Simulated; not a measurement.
PaCl5: what each run costs

Cell: 12 atoms, space group C2/c, a = 6.934 Å, b = 6.934 Å, c = 8.360 Å, α = 98.78°, β = 98.78°, γ = 109.85°.

All runs are DFT with the program on 1 thread of Arm Neoverse V2 (aarch64; 60 cores open to the job, memory cap 3.0 GiB, no GPU), a shared host.

(1) Rank the runs by wall time, shortest first.
A. single point at relaxed positions, PBE with spin–orbit coupling, 420 eV, 5×5×4 k-points, smearing 0.02 eV
B. single point, PBE, 420 eV, 5×5×4 k-points, smearing 0.02 eV
C. single point at relaxed positions, r2SCAN, 500 eV, 5×5×4 k-points, smearing 0.02 eV
D. relaxation of the ions, PBE, 420 eV, 5×5×4 k-points, smearing 0.02 eV

Answers

(1) B (69 s, 1 GiB), D (2.4 min, 1 GiB), C (5.3 min, 1.6 GiB), A (15 min, 2.5 GiB).
